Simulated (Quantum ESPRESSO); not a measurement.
# EuSe (Pm-3m) in Quantum ESPRESSO: equation of state

Aim: energy against volume of EuSe in PBE, for its equilibrium volume and stiffness.

Everything below comes from runs of Quantum ESPRESSO 7.5. Logs are shortened: lines on timing, memory, paths and dates and some standing lists are left out, and cuts for length are marked.

### Step 1. Starting point

The structure is cubic, space group Pm-3m (No. 221). Conventional cell: a = 3.776 Å, b = 3.776 Å, c = 3.776 Å, α = 90.00°, β = 90.00°, γ = 90.00°. Eu (site symmetry m-3m) has 8 Se at 3.27 Å as nearest neighbours. Se (site symmetry m-3m) has 8 Eu at 3.27 Å as nearest neighbours.

The cell comes from a database or a generator and needn't be the stable form of this composition.

### Step 2. Single point, PBE, collinear spin, ferromagnetic start, 25.30 Å³/atom

pw.in

```
&CONTROL
  calculation = 'scf'
  prefix = 'pwscf'
  outdir = './tmp'
  pseudo_dir = './pseudo'
  tprnfor = .true.
  tstress = .true.
  disk_io = 'nowf'
/
&SYSTEM
  ibrav = 0
  nat = 2
  ntyp = 2
  ecutwfc = 55
  ecutrho = 440
  nbnd = 21
  occupations = 'smearing'
  smearing = 'fd'
  degauss = 0.00367493
  nspin = 2
  starting_magnetization(1) = 0.4118
  starting_magnetization(2) = 0
/
&ELECTRONS
  conv_thr = 4d-10
  electron_maxstep = 120
  mixing_beta = 0.3
/
ATOMIC_SPECIES
Eu   151.9640 Eu.paw.z_17.atompaw.wentzcovitch.v1.2.upf
Se    78.9710 Se_pbe_v1.uspp.F.UPF
CELL_PARAMETERS angstrom
   3.6989386974    0.0000000000    0.0000000000
   0.0000000000    3.6989386974    0.0000000000
   0.0000000000    0.0000000000    3.6989386974
ATOMIC_POSITIONS crystal
Eu     0.0000000000    0.0000000000    0.0000000000
Se     0.5000000000    0.5000000000    0.5000000000
K_POINTS automatic
7 7 7 0 0 0
```

Potentials or basis: SSSP 1.3 efficiency PBE.

Launch:

```sh
> OMP_NUM_THREADS=1 pw.x -in pw.in > pw.out
```

pw.out:

```text
This program is part of the open-source Quantum ESPRESSO suite
     for quantum simulation of materials; please cite
         "P. Giannozzi et al., J. Phys.:Condens. Matter 21 395502 (2009);
         "P. Giannozzi et al., J. Phys.:Condens. Matter 29 465901 (2017);
         "P. Giannozzi et al., J. Chem. Phys. 152 154105 (2020);
     in publications or presentations arising from this work. More details at

     file Eu.paw.z_17.atompaw.wentzcovitch.v1.2.upf: wavefunction(s)  6S 0P 5D 0D 4F 0F renormalized
     Message from routine setup:
     using ibrav=0 with symmetry is DISCOURAGED, use correct ibrav instead

     G-vector sticks info
     --------------------
     sticks:   dense  smooth     PW     G-vecs:    dense   smooth      PW
     Sum        1709     861    249                52971    18853    2969

     Using Slab Decomposition

     bravais-lattice index     =            0
     lattice parameter (alat)  =       6.9900  a.u.
     unit-cell volume          =     341.5293 (a.u.)^3
     number of atoms/cell      =            2
     number of atomic types    =            2
     number of electrons       =        23.00
     number of Kohn-Sham states=           21
     kinetic-energy cutoff     =      55.0000  Ry
     charge density cutoff     =     440.0000  Ry
     scf convergence threshold =      4.0E-10
     mixing beta               =       0.3000
     number of iterations used =            8  plain     mixing
     Exchange-correlation= SLA  PW   PBE  PBE
                           (   1   4   3   4   0   0   0)

     celldm(1)=   6.989981  celldm(2)=   0.000000  celldm(3)=   0.000000
     celldm(4)=   0.000000  celldm(5)=   0.000000  celldm(6)=   0.000000

     crystal axes: (cart. coord. in units of alat)
               a(1) = (   1.000000   0.000000   0.000000 )
               a(2) = (   0.000000   1.000000   0.000000 )
               a(3) = (   0.000000   0.000000   1.000000 )

     reciprocal axes: (cart. coord. in units 2 pi/alat)
               b(1) = (  1.000000  0.000000  0.000000 )
               b(2) = (  0.000000  1.000000  0.000000 )
               b(3) = (  0.000000  0.000000  1.000000 )

     PseudoPot. # 1 for Eu read from file:
     Eu.paw.z_17.atompaw.wentzcovitch.v1.2.upf
     Pseudo is Projector augmented-wave + core cor, Zval = 17.0
     Generated using ATOMPAW code
     Shape of augmentation charge: BESSEL
     Using radial grid of 1109 points,  8 beta functions with:
                l(1) =   0
                l(2) =   0
                l(3) =   1
                l(4) =   1
                l(5) =   2
                l(6) =   2
                l(7) =   3
                l(8) =   3
     Q(r) pseudized with 0 coefficients

     PseudoPot. # 2 for Se read from file:
     Se_pbe_v1.uspp.F.UPF
     Pseudo is Ultrasoft + core correction, Zval =  6.0
     Generated by new atomic code, or converted to UPF format
     Using radial grid of  877 points,  6 beta functions with:
                l(1) =   0
                l(2) =   0
                l(3) =   1
                l(4) =   1
                l(5) =   2
                l(6) =   2
     Q(r) pseudized with  8 coefficients,  rinner =    1.300   1.300   1.300
                                                       1.300   1.300

     atomic species   valence    mass     pseudopotential
     Eu               17.00   151.96400     Eu( 1.00)
     Se                6.00    78.97100     Se( 1.00)

     Starting magnetic structure
     atomic species   magnetization
     Eu              0.412
     Se              0.000

     48 Sym. Ops., with inversion, found

   Cartesian axes

     site n.     atom                  positions (alat units)
         1        Eu     tau(   1) = (   0.0000000   0.0000000   0.0000000  )
         2        Se     tau(   2) = (   0.5000000   0.5000000   0.5000000  )

     number of k points=    20  Fermi-Dirac smearing, width (Ry)=  0.0037
                       cart. coord. in units 2pi/alat
        k(    1) = (   0.0000000   0.0000000   0.0000000), wk =   0.0029155
        k(    2) = (   0.0000000   0.0000000   0.1428571), wk =   0.0174927
        k(    3) = (   0.0000000   0.0000000   0.2857143), wk =   0.0174927
        k(    4) = (   0.0000000   0.0000000   0.4285714), wk =   0.0174927
        k(    5) = (   0.0000000   0.1428571   0.1428571), wk =   0.0349854
        k(    6) = (   0.0000000   0.1428571   0.2857143), wk =   0.0699708
[... 12 lines left out ...]
        k(   19) = (   0.2857143   0.4285714   0.4285714), wk =   0.0699708
        k(   20) = (   0.4285714   0.4285714   0.4285714), wk =   0.0233236

     Dense  grid:    52971 G-vectors     FFT dimensions: (  48,  48,  48)

     Smooth grid:    18853 G-vectors     FFT dimensions: (  36,  36,  36)

     Generating pointlists ...
     new r_m :   0.3572 (alat units)  2.4971 (a.u.) for type    1
     new r_m :   0.3572 (alat units)  2.4971 (a.u.) for type    2

[... 13 lines left out ...]

     total magnetization       =     7.00 Bohr mag/cell
     absolute magnetization    =     7.17 Bohr mag/cell

     iteration #  2     ecut=    55.00 Ry     beta= 0.30
     Davidson diagonalization with overlap
     ethr =  2.40E-03,  avg # of iterations =  2.0

     total energy              =    -686.28053434 Ry
     estimated scf accuracy    <       0.18403173 Ry

     total magnetization       =     6.98 Bohr mag/cell
     absolute magnetization    =     7.14 Bohr mag/cell
[... 151 lines left out ...]
     iteration # 18     ecut=    55.00 Ry     beta= 0.30
     Davidson diagonalization with overlap
     ethr =  2.78E-09,  avg # of iterations =  1.8

     total energy              =    -686.39853888 Ry
     estimated scf accuracy    <          2.5E-09 Ry

     total magnetization       =     7.00 Bohr mag/cell
     absolute magnetization    =     7.16 Bohr mag/cell

     iteration # 19     ecut=    55.00 Ry     beta= 0.30
     Davidson diagonalization with overlap
     c_bands:  3 eigenvalues not converged
     c_bands:  1 eigenvalues not converged
     ethr =  1.08E-11,  avg # of iterations = 10.7

     total energy              =    -686.39853890 Ry
     estimated scf accuracy    <          3.3E-09 Ry

     total magnetization       =     7.00 Bohr mag/cell
     absolute magnetization    =     7.16 Bohr mag/cell

     iteration # 20     ecut=    55.00 Ry     beta= 0.30
     Davidson diagonalization with overlap
     ethr =  1.08E-11,  avg # of iterations =  1.7

     Magnetic moment per site  (integrated on atomic sphere of radius R)
     atom   1 (R=0.357)  charge= 14.9857  magn=  6.8273
     atom   2 (R=0.357)  charge=  5.4705  magn= -0.0750

     End of self-consistent calculation

 ------ SPIN UP ------------

          k = 0.0000 0.0000 0.0000 (  2373 PWs)   bands (ev):

   -30.0493  -8.6865  -8.6865  -8.6865  -2.0042   9.8796   9.8796   9.8796
    10.9677  10.9677  11.3375  11.3375  11.3375  11.4818  11.7640  11.7640
    11.7640  12.7683  15.8544  15.8544  15.8544

          k = 0.0000 0.0000 0.1429 (  2369 PWs)   bands (ev):

   -30.0450  -8.7843  -8.6779  -8.6779  -1.8488   8.6551   9.8149   9.8149
    11.0496  11.2293  11.3448  11.3448  11.3826  11.4732  11.6906  11.6906
    12.1666  13.9134  15.9419  15.9971  15.9971

          k = 0.0000 0.0000 0.2857 (  2344 PWs)   bands (ev):

   -30.0351  -8.9937  -8.6585  -8.6585  -1.4815   7.0843   9.6544   9.6544
    11.1585  11.2974  11.3569  11.3569  11.4547  11.5634  11.5634  11.5995
    13.5719  15.5397  16.1505  16.4117  16.4117
[... 91 lines left out ...]
          k = 0.2857 0.4286 0.4286 (  2356 PWs)   bands (ev):

   -29.9927  -9.0004  -8.9950  -8.8456  -0.8469   7.2357   7.2683   8.0002
    11.3351  11.3485  11.3629  11.4380  11.4453  11.4579  11.5428  13.3131
    14.5370  14.7439  16.9229  17.4635  18.3763

          k = 0.4286 0.4286 0.4286 (  2347 PWs)   bands (ev):

   -29.9853  -8.9769  -8.9713  -8.9713  -0.6685   6.9861   6.9861   7.1866
    11.3532  11.3580  11.3580  11.4439  11.4511  11.4511  11.5144  14.8726
    15.3137  15.3137  17.7244  17.7245  18.0540

 ------ SPIN DOWN ----------

          k = 0.0000 0.0000 0.0000 (  2373 PWs)   bands (ev):

   -26.9879  -6.3631  -6.3631  -6.3631  -2.0106  10.0786  10.0786  10.0786
    11.9229  11.9229  13.5798  15.9647  15.9647  15.9647  16.1491  16.3162
    16.3162  16.3162  16.9368  16.9368  16.9368

          k = 0.0000 0.0000 0.1429 (  2369 PWs)   bands (ev):

   -26.9824  -6.5014  -6.3515  -6.3515  -1.8299   8.9084   9.9890   9.9890
    12.0829  12.7183  14.5631  15.8858  15.9100  15.9100  16.1130  16.2530
    16.2530  16.3309  17.0591  17.1500  17.1500

          k = 0.0000 0.0000 0.2857 (  2344 PWs)   bands (ev):

   -26.9700  -6.7855  -6.3254  -6.3254  -1.4216   7.3577   9.7852   9.7852
    12.5231  14.2128  15.6094  15.8552  15.8552  16.0170  16.0541  16.2324
    16.2324  16.5462  17.3282  17.5342  17.5342
[... 91 lines left out ...]
          k = 0.2857 0.4286 0.4286 (  2356 PWs)   bands (ev):

   -26.9170  -6.7374  -6.7269  -6.5443  -0.9147   7.3991   7.4329   8.1488
    14.0753  15.2767  15.4248  16.0374  16.1325  16.1649  16.1884  16.1910
    16.2645  16.2712  17.8365  18.8294  19.4699

          k = 0.4286 0.4286 0.4286 (  2347 PWs)   bands (ev):

   -26.9079  -6.7024  -6.6932  -6.6932  -0.7495   7.1338   7.1338   7.3374
    15.3757  15.6713  15.6713  16.1447  16.2157  16.2215  16.2215  16.3521
    16.6192  16.6192  18.7961  18.7962  19.0347

     the Fermi energy is    11.7628 ev

!    total energy              =    -686.39853890 Ry
     estimated scf accuracy    <          3.5E-11 Ry
     smearing contrib. (-TS)   =      -0.00088824 Ry
     internal energy E=F+TS    =    -686.39765066 Ry

     The total energy is F=E-TS. E is the sum of the following terms:
     one-electron contribution =     -80.15134313 Ry
     hartree contribution      =      57.09027293 Ry
     xc contribution           =     -51.15648751 Ry
     ewald contribution        =    -155.32468611 Ry
     one-center paw contrib.   =    -456.85540683 Ry

     total magnetization       =     7.00 Bohr mag/cell
     absolute magnetization    =     7.16 Bohr mag/cell

     convergence has been achieved in  20 iterations

     Forces acting on atoms (cartesian axes, Ry/au):

     atom    1 type  1   force =     0.00000000    0.00000000    0.00000000
     atom    2 type  2   force =     0.00000000    0.00000000    0.00000000

     Total force =     0.000000     Total SCF correction =     0.000000

     Computing stress (Cartesian axis) and pressure

          total   stress  (Ry/bohr**3)                   (kbar)     P=        8.48
   0.00005762   0.00000000   0.00000000            8.48        0.00        0.00
   0.00000000   0.00005762   0.00000000            0.00        8.48        0.00
   0.00000000   0.00000000   0.00005762            0.00        0.00        8.48

=------------------------------------------------------------------------------=
   JOB DONE.
=------------------------------------------------------------------------------=
```

It took 1.8 min on 1 thread of Arm Neoverse V2, shared host; peak memory 0.58 GiB.

Results:

```yaml
Free_energy: -9338.9279 eV
Pressure: 0.8 GPa
Band_gap_on_the_k_mesh: none (metal or under the smearing width)
Net_moment: 7.00 μB per cell
Absolute_moment: 7.16 μB per cell
Site_moments: Eu +6.83; Se -0.08 μB
Valence_electrons_inside_the_program's_atomic_spheres: Eu 14.99; Se 5.47
```

Caveat: spin-orbit coupling is left out, which moves the levels of the heavy elements; a cell with one magnetic atom can't hold antiferromagnetic order, which such compounds often take; without U or exact exchange the f levels are misplaced, which can close gaps and shift moments and volumes.

(Continued in part 2 of 2.)
